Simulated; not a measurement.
# NiSe (Sederholmite) (P6_3/mmc): convergence with scf convergence dr2 threshold

Aim: find how far scf convergence dr2 threshold must go before the results for NiSe (Sederholmite) settle, at PBEsol. This setting moves, with any that are tied to it; all else stays.

Everything below comes from runs of the program. Logs are shortened: lines on timing, memory, paths and dates and some standing lists are left out, and cuts for length are marked.

## Step 1: The crystal as given

It takes space group P6_3/mmc (No. 194, hexagonal). Conventional cell: a = 3.661 Å, b = 3.661 Å, c = 5.356 Å, α = 90.00°, β = 90.00°, γ = 120.00°. Se (site symmetry -6m2) has 6 Ni at 2.50 Å as nearest neighbours. Around Ni (site symmetry -3m) lie 6 Se at 2.50 Å and 2 Ni at 2.68 Å.

## Step 2: With scf convergence dr2 threshold 0.01

File input.yaml:

```yaml
crystal:
  lattice:
    - [3.6613, 0.0, 0.0]
    - [-1.83065, 3.1707788109, 0.0]
    - [0.0, 0.0, 5.3562]
  atoms:
    - { symbol: Se, position: [0.6666666667, 0.3333333333, 0.75] }
    - { symbol: Se, position: [0.3333333333, 0.6666666667, 0.25] }
    - { symbol: Ni, position: [0.0, 0.0, 0.5], spin: 1.0 }
    - { symbol: Ni, position: [0.0, 0.0, 0.0], spin: 1.0 }
hamiltonian:
  xc: pbesol
  pseudopotentials: { kind: paw }
magnetization:
  spin_polarized: true
kpoints:
  mp_grid: { grid: [7, 7, 4] }
scf:
  occupations: { method: fermi_dirac, width: 0.1 }
  convergence: { dr2_threshold: 0.01 }
output:
  forces: true
  stress: true
  eigenvalues: true
```

Potentials or basis: built-in PAW.

Started as:

```console
$ dft run input.yaml --threads 2 --pin off --max-ram 5632MiB --backend cpu --events-out ev --progress --plain --runs-dir out
```

Wall time 5.6 s (2 threads of AMD EPYC 7R43 (Zen 3), shared host); peak memory 0.45 GiB.

Results:

```yaml
Free_energy: -22459.4669 eV
Pressure: -6.3 GPa
Band_gap_on_the_k_mesh: none (metal or under the smearing width)
Net_moment: 0.00 μB per cell
Absolute_moment: 0.00 μB per cell
```

## Step 3: With scf convergence dr2 threshold 0.001

input.yaml: that of step 2 with these lines changed.

```diff
@@ -19,3 +19,3 @@
   occupations: { method: fermi_dirac, width: 0.1 }
-  convergence: { dr2_threshold: 0.01 }
+  convergence: { dr2_threshold: 0.001 }
 output:
```

Potentials or basis: built-in PAW.

Started as:

```console
$ dft run input.yaml --threads 2 --pin off --max-ram 5632MiB --backend cpu --events-out ev --progress --plain --runs-dir out
```

Run time: 5.3 s. Hardware: 2 threads of AMD EPYC 7R43 (Zen 3), shared host; peak memory 0.48 GiB.

What came out:

| Item | Value |
| --- | --- |
| Free energy | -22459.4669 eV |
| Pressure | -6.3 GPa |
| Band gap on the k mesh | none (metal or under the smearing width) |
| Net moment | 0.00 μB per cell |
| Absolute moment | 0.00 μB per cell |

## Step 4: With scf convergence dr2 threshold 0.0001

input.yaml: that of step 3 with these lines changed.

```diff
@@ -19,3 +19,3 @@
   occupations: { method: fermi_dirac, width: 0.1 }
-  convergence: { dr2_threshold: 0.001 }
+  convergence: { dr2_threshold: 0.0001 }
 output:
```

Started as:

```console
$ dft run input.yaml --threads 2 --pin off --max-ram 5632MiB --backend cpu --events-out ev --progress --plain --runs-dir out
```

Wall time 5.7 s (2 threads of AMD EPYC 7R43 (Zen 3), shared host); peak memory 0.48 GiB.

Results:

| Quantity | Value |
| --- | --- |
| Free energy | -22459.4669 eV |
| Pressure | -6.3 GPa |
| Band gap on the k mesh | none (metal or under the smearing width) |
| Net moment | 0.00 μB per cell |
| Absolute moment | 0.00 μB per cell |

## Step 5: With scf convergence dr2 threshold 1e-05

input.yaml: that of step 4 with these lines changed.

```diff
@@ -19,3 +19,3 @@
   occupations: { method: fermi_dirac, width: 0.1 }
-  convergence: { dr2_threshold: 0.0001 }
+  convergence: { dr2_threshold: 1.0e-05 }
 output:
```

Started as:

```console
$ dft run input.yaml --threads 2 --pin off --max-ram 5632MiB --backend cpu --events-out ev --progress --plain --runs-dir out
```

It took 5.8 s on 2 threads of AMD EPYC 7R43 (Zen 3), shared host; peak memory 0.47 GiB.

Results:

```yaml
Free_energy: -22459.4669 eV
Pressure: -6.3 GPa
Band_gap_on_the_k_mesh: none (metal or under the smearing width)
Net_moment: 0.00 μB per cell
Absolute_moment: 0.00 μB per cell
```

## Step 6: With scf convergence dr2 threshold 1e-06

input.yaml: that of step 5 with these lines changed.

```diff
@@ -19,3 +19,3 @@
   occupations: { method: fermi_dirac, width: 0.1 }
-  convergence: { dr2_threshold: 1.0e-05 }
+  convergence: { dr2_threshold: 1.0e-06 }
 output:
```

Potentials or basis: built-in PAW.

Started as:

```console
$ dft run input.yaml --threads 2 --pin off --max-ram 5632MiB --backend cpu --events-out ev --progress --plain --runs-dir out
```

Wall time 5.5 s (2 threads of AMD EPYC 7R43 (Zen 3), shared host); peak memory 0.48 GiB.

The run converged. Its results:

| Item | Value |
| --- | --- |
| Free energy | -22459.4669 eV |
| Pressure | -6.3 GPa |
| Band gap on the k mesh | none (metal or under the smearing width) |
| Net moment | 0.00 μB per cell |
| Absolute moment | 0.00 μB per cell |

## Step 7: With scf convergence dr2 threshold 1e-07

input.yaml: that of step 6 with these lines changed.

```diff
@@ -19,3 +19,3 @@
   occupations: { method: fermi_dirac, width: 0.1 }
-  convergence: { dr2_threshold: 1.0e-06 }
+  convergence: { dr2_threshold: 1.0e-07 }
 output:
```

Started as:

```console
$ dft run input.yaml --threads 2 --pin off --max-ram 5632MiB --backend cpu --events-out ev --progress --plain --runs-dir out
```

Wall time 6.2 s (2 threads of AMD EPYC 7R43 (Zen 3), shared host); peak memory 0.47 GiB.

The run converged. Its results:

```
Free energy            : -22459.4669 eV
Pressure               : -6.3 GPa
Band gap on the k mesh : none (metal or under the smearing width)
Net moment             : 0.00 μB per cell
Absolute moment        : 0.00 μB per cell
```

## Step 8: With scf convergence dr2 threshold 1e-09

input.yaml: that of step 7 with these lines changed.

```diff
@@ -19,3 +19,3 @@
   occupations: { method: fermi_dirac, width: 0.1 }
-  convergence: { dr2_threshold: 1.0e-07 }
+  convergence: { dr2_threshold: 1.0e-09 }
 output:
```

Started as:

```console
$ dft run input.yaml --threads 2 --pin off --max-ram 5632MiB --backend cpu --events-out ev --progress --plain --runs-dir out
```

Run time: 6.2 s. Hardware: 2 threads of AMD EPYC 7R43 (Zen 3), shared host; peak memory 0.48 GiB.

The run converged. Its results:

| Item | Value |
| --- | --- |
| Free energy | -22459.4669 eV |
| Pressure | -6.3 GPa |
| Band gap on the k mesh | none (metal or under the smearing width) |
| Net moment | 0.00 μB per cell |
| Absolute moment | 0.00 μB per cell |

## Step 9: With scf convergence dr2 threshold 1e-11

input.yaml: that of step 8 with these lines changed.

```diff
@@ -19,3 +19,3 @@
   occupations: { method: fermi_dirac, width: 0.1 }
-  convergence: { dr2_threshold: 1.0e-09 }
+  convergence: { dr2_threshold: 1.0e-11 }
 output:
```

Potentials or basis: built-in PAW.

Started as:

```console
$ dft run input.yaml --threads 2 --pin off --max-ram 5632MiB --backend cpu --events-out ev --progress --plain --runs-dir out
```

Log:

```text
Warning: RAYON_NUM_THREADS=2 ignored (pool sized by the plan → 2); use --threads N
Engine: dft, x86_64-unknown-linux-gnu
Pseudopotentials: kind: paw
Pseudopotential: Se, paw, valence charge 16, recommended cutoff 420 eV (normal), Se.paw
Pseudopotential: Ni, paw, valence charge 18, recommended cutoff 420 eV (normal), Ni.paw
Functional definition: PBEsol
  exchange = pbesol_x
  correlation = pbesol_c
Crystal: 4 atoms, lattice volume = 62.181 Å³
Basis set: ecut = 420 eV, 1193 PW (Γ), exchange–correlation on 50×50×72 points (8 copies of the dense FFT grid, shifted against one another)
Bands: 42, of which v1, the nominal top of the filled ones, is band 34 counted from 1 (33 counted from 0)
Symmetry: 24 space group operations
Space group: P63/mmc (ITA 194), of the structure as read, at distance tolerance 4.0e-5 Å
Magnetic group: BNS 194.263 (UNI 1493), of the structure as read, at distance tolerance 4.0e-5 Å
k-points: 24 of 196
Non-local potential: Se, projectors of the file, l = 0: 2, l = 1: 2, l = 2: 3, l = 3: 1
Non-local potential: Ni, projectors of the file, l = 0: 3, l = 1: 2, l = 2: 3, l = 3: 1
PAW form: soft (Blöchl's): semilocal exchange-correlation on the pseudo side does not see the compensation charge
PAW frozen core: Se, regenerated for the run's functional, and the local potential with it (the file was generated under x = pbe(κ = 0.804, μ = 0.2195149727645171), c = pbe(β = 0.06672455060314922))
PAW frozen core: Ni, regenerated for the run's functional, and the local potential with it (the file was generated under x = pbe(κ = 0.804, μ = 0.2195149727645171), c = pbe(β = 0.06672455060314922))
PAW one-centre angular grid: Se, 590 points (default); XC on 64 Gauss nodes
PAW one-centre angular grid: Ni, 590 points (default); XC on 64 Gauss nodes
Initial density: superposition of atomic densities (chi_scale 0.1, normalization cell)
Starting moments: Σ|m| = 2 μB on 2 of 4 sites
Initial wavefunctions: pseudopotential atomic-orbital guess
Functional: x = pbesol(κ = 0.804, μ = 0.12345679012345678), c = pbesol(β = 0.046)
iter 1 solved again at ethr=1.20e-3 eV; its pass at ethr=3.10e-3 eV (dr2=8.15e-1 eV) is discarded
SCF iter   1: F=—  HF=-22455.825603 eV  |F-HF|=—  |Δ(HF+E_count)|=         —  Δρ=7.77e-2 (↑4.98e-2 ↓7.77e-2)  dr2=8.18e-1  dr2_m=2.14e0  M=0.481 μB ∫|m|=0.513 μB  β_m=0.30  ethr=1.20e-3  ⟨swp⟩=1.4  Hψ=9012  notcnv=0
Mixer restart at iter 1: flushing history
preconditioner: auto → Kerker (q_TF=auto, 2.769 Å⁻¹)  [metal: Δε(μ)=0.046 eV  Ē_g=8.932 eV  σ=0.100 eV  W_gap=0.11  n_scr=22 (ndim 8)  ℏωp=26.6 eV  f_vac=0.000  D(μ)=3.32/eV (n_scr^D=34)]
spin=Collinear: Kerker preconditioning applied to the charge; magnetization (m = ρ↑ − ρ↓) channel mixes plain (no charge-response kernel on spin).
SCF iter   2: F=—  HF=-22457.297951 eV  |F-HF|=—  |Δ(HF+E_count)|=    1.47e0  Δρ=6.60e-2 (↑3.73e-2 ↓6.60e-2)  dr2=8.76e-1  dr2_m=1.41e0  M=0.339 μB ∫|m|=0.367 μB  β_m=0.50  ethr=1.20e-3  ⟨swp⟩=2.0  Hψ=2453  notcnv=0
SCF iter   3: F=—  HF=-22459.587165 eV  |F-HF|=—  |Δ(HF+E_count)|=    2.29e0  Δρ=1.62e-2 (↑1.62e-2 ↓7.73e-3)  dr2=1.45e-1  dr2_m=2.07e-2  M=0.039 μB ∫|m|=0.050 μB  β_m=0.59  ethr=1.20e-3  ⟨swp⟩=3.0  Hψ=4357  notcnv=0  defer=41
[... 17 lines left out ...]
SCF converged after 17 iterations
Magnetization: 0.0000 μB (34.0000 up, 34.0000 down)
Absolute magnetization: 0.0000 μB (∫|ρ↑−ρ↓|, with the PAW one-centre terms)
Spin contamination: 0.0000 ħ² per cell (⟨S²⟩ above its minimum at these occupations)
Per-site moments (μB) at R_I (Å): [(4.243543837810508e-11, 1.0321923353905347), (4.243543089560342e-11, 1.0321923353905347), (1.6649862080590918e-9, 1.0321923353905347), (1.6649864008008653e-9, 1.0321923353905347)]
Free energy (F): -22459.466917 eV
Harris-Foulkes:  -22459.466917 eV  (|F-HF|=3.64e-12)
Internal energy: -22459.372338 eV  (E = F + TS)
E sigma→0 (E₀):  -22459.419628 eV
Entropy (-TS):   -0.094579 eV (-23.645 meV/atom)
Fermi energy:    13.852096 eV
--- Per-component energies (eV) ---
  E_band       = -1332.680017
  E_kinetic    = 803.789661
  E_local      = -12142.612261  (includes V_loc(G=0)·N_el)
  E_nonlocal   = 105.533555
  E_hartree    = 5475.254789
  E_xc         = -373.918039
  E_vxc        = -412.738387  (∫ρ·V_xc dr)
  E_paw        = -6939.740333  (= ΣΔE_a)
  E_vpaw       = -637.161976  (= ΣTr[D̂ρ^β])
  E_aug_tail   = -0.000188  (compensation charges beyond the density's cutoff)
  E_ewald      = -9390.091001
  E_core_change = 2.411479  (= ΣΔE_core)
  E_smearing   = -0.094579  (= −TS)
  E_closure    = -0.000000  (closes the sum)
  Σ components = -22459.466917   (vs F -22459.466917, Δ=0.00e0)
--- Forces (eV/Å), atoms counted from 1 ---
  atom   1  Se     0.00000000    -0.00000000     0.00000000
  atom   2  Se     0.00000000     0.00000000     0.00000000
  atom   3  Ni    -0.00000000     0.00000000    -0.00000000
  atom   4  Ni     0.00000000    -0.00000000     0.00000000
  max |Σ_I F_I| component: 1.85e-17 eV/Å
--- Stress (GPa, compression-positive) ---
       -5.043835       0.000000      -0.000000
        0.000000      -5.043835      -0.000000
       -0.000000      -0.000000      -8.908371
  P = ⅓ Tr σ = -6.3320 GPa (-63.320 kbar)
--- Band table (eV; the first three rows and the last of 48) ---
  k-point 0 ↑: bands = ["-88.9375", "-88.9333", "-49.5216", "-49.5096", "-49.5096", "-49.5047", "-49.5047", "-49.4680", "-34.6726", "-34.6726", "-34.6723", "-34.6723", "-34.6714", "-34.6714", "-34.6689", "-34.6689", "-34.6671", "-34.6669", "-1.7072", "0.5619", "6.6601", "9.4476", "9.4476", "11.0004", "11.6344", "11.6344", "11.8578", "11.8578", "12.6157", "12.6157", "12.6282", "12.6282", "13.6568", "13.8941", "15.4251", "15.4251", "16.8216", "17.1231", "20.2666", "20.2666", "23.5986", "23.5986"]
  k-point 1 ↑: bands = ["-88.9369", "-88.9339", "-49.5137", "-49.5089", "-49.5089", "-49.5054", "-49.5054", "-49.4759", "-34.6726", "-34.6726", "-34.6725", "-34.6725", "-34.6709", "-34.6709", "-34.6692", "-34.6692", "-34.6671", "-34.6669", "-1.4685", "0.0767", "7.5395", "9.6465", "9.6465", "10.9744", "11.0965", "11.0965", "11.7457", "11.7457", "12.3396", "12.3396", "12.6631", "13.2007", "13.6034", "13.6034", "15.2339", "15.2339", "17.4111", "18.1820", "20.2765", "20.2765", "21.9387", "21.9387"]
  k-point 2 ↑: bands = ["-88.9354", "-88.9354", "-49.5072", "-49.5072", "-49.5072", "-49.5072", "-49.4948", "-49.4948", "-34.6726", "-34.6726", "-34.6726", "-34.6726", "-34.6700", "-34.6700", "-34.6700", "-34.6700", "-34.6670", "-34.6670", "-0.8020", "-0.8020", "9.4927", "9.4927", "10.2216", "10.2216", "10.2216", "10.2216", "12.0288", "12.0288", "12.0288", "12.0288", "12.4376", "12.4376", "14.6125", "14.6125", "14.6125", "14.6125", "18.4747", "18.4747", "20.6972", "20.6972", "20.6972", "20.6972"]
  k-point 23 ↓: bands = ["-88.9353", "-88.9353", "-49.5083", "-49.5083", "-49.5079", "-49.5079", "-49.4946", "-49.4946", "-34.6721", "-34.6721", "-34.6717", "-34.6717", "-34.6706", "-34.6706", "-34.6703", "-34.6703", "-34.6661", "-34.6661", "0.3296", "0.3296", "7.4753", "7.4753", "8.4705", "8.4705", "10.3026", "10.3026", "12.0379", "12.0379", "12.2634", "12.2634", "12.4679", "12.4679", "12.8378", "12.8378", "15.2992", "15.2992", "19.1447", "19.1447", "20.3420", "20.3420", "22.4685", "22.4685"]
```

It took 6.3 s on 2 threads of AMD EPYC 7R43 (Zen 3), shared host; peak memory 0.49 GiB.

What came out:

```
Free energy            : -22459.4669 eV
Pressure               : -6.3 GPa
Band gap on the k mesh : none (metal or under the smearing width)
Net moment             : 0.00 μB per cell
Absolute moment        : 0.00 μB per cell
```

## Step 10: Summary

| scf convergence dr2 threshold | energy less the tightest run, at zero smearing (meV/atom) | SCF cycles | CPU time (s) | peak memory (GiB) |
| --- | --- | --- | --- | --- |
| 0.01 | 0.00 | 13 | 10 | 0.45 |
| 0.001 | 0.00 | 12 | 9.9 | 0.48 |
| 0.0001 | 0.00 | 12 | 11 | 0.48 |
| 1e-05 | 0.00 | 13 | 11 | 0.47 |
| 1e-06 | 0.00 | 13 | 10 | 0.48 |
| 1e-07 | 0.00 | 13 | 11 | 0.47 |
| 1e-09 | 0.00 | 14 | 11 | 0.48 |
| 1e-11 | 0.00 | 17 | 12 | 0.49 |

Against the tightest run, the energy stays within 1 meV/atom from 0.01 on. The tightest run that finished is the yardstick and may itself not be fully converged.

Caveats: the PAW data sets come from PBE, with cores solved anew for the run's functional, which leaves a small shift of forces and pressure; the starting moments weren't kept.
